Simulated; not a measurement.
**BaO under changes of volume**

One of the cells (20.797 Å³/atom); the others are scaled copies at fixed shape and fractional positions:

```
Ba O
1.0
     0.00000    2.75000    2.75000
     2.75000    0.00000    2.75000
     2.75000    2.75000    0.00000
Ba O
1 1
Direct
  0.00000 0.00000 0.00000
  0.50000 0.50000 0.50000
```

| Quantity | Value |
| --- | --- |
| Program | unnamed code |
| Functional | PBE |
| Potentials or basis | built-in PAW |
| Cutoff | 420 eV (not typed: the program's choice for these potentials) |
| k mesh | 8 × 8 × 8 |
| Occupations | fermi-dirac, width 0.05 eV |
| Spin | no spin polarisation |

```csv
volume (Å³/atom),energy over the lowest point (meV/atom),pressure (GPa),gap on the mesh (eV)
19.549,?,?,?
19.965,32.62,6.7,1.81
20.381,17.77,4.8,1.89
20.797,7.73,3.0,1.97
21.213,1.95,1.5,2.04
21.629,0.00,0.0,2.10
22.045,1.58,-1.2,2.16
```

Question: What does the run at 19.549 Å³/atom give?

Answer: Energy over the lowest point 52.86 meV/atom; pressure 8.9 GPa; gap on the mesh 1.73 eV.

Worked out: A Birch-Murnaghan fit of order 3 (a polynomial in V^(-2/3)) to the other rows has its minimum at 21.64 Å³/atom with B0 = V·E''(V) = 69 GPa and B' = 4.4. It gives 52.74 meV/atom at 19.549 Å³/atom, against the run's 52.86, and -dE/dV = 8.8 GPa, against 8.9. A straight line through the other rows of the gap, of slope 3.53 eV per unit of ln V (its deformation potential), extrapolates to 1.74 eV, against the run's 1.73.

Energies are extrapolated to zero smearing.

Caveats: spin-orbit coupling is left out, which moves the levels of the heavy elements.

A mesh can miss the band edges.

Time and hardware: 7 timed runs behind this (PBE single point; inputs of 2 atoms) needed 0.93 to 1.5 s of wall time each (median 0.97 s), on one thread of Intel Xeon at 2.3 GHz. Launch command: `dft run input.yaml --threads 1 --pin off --max-ram 3584MiB --backend cpu --events-out ev --progress --plain --runs-dir out`. The hosts were shared, so the times are rough. The program was a development build.
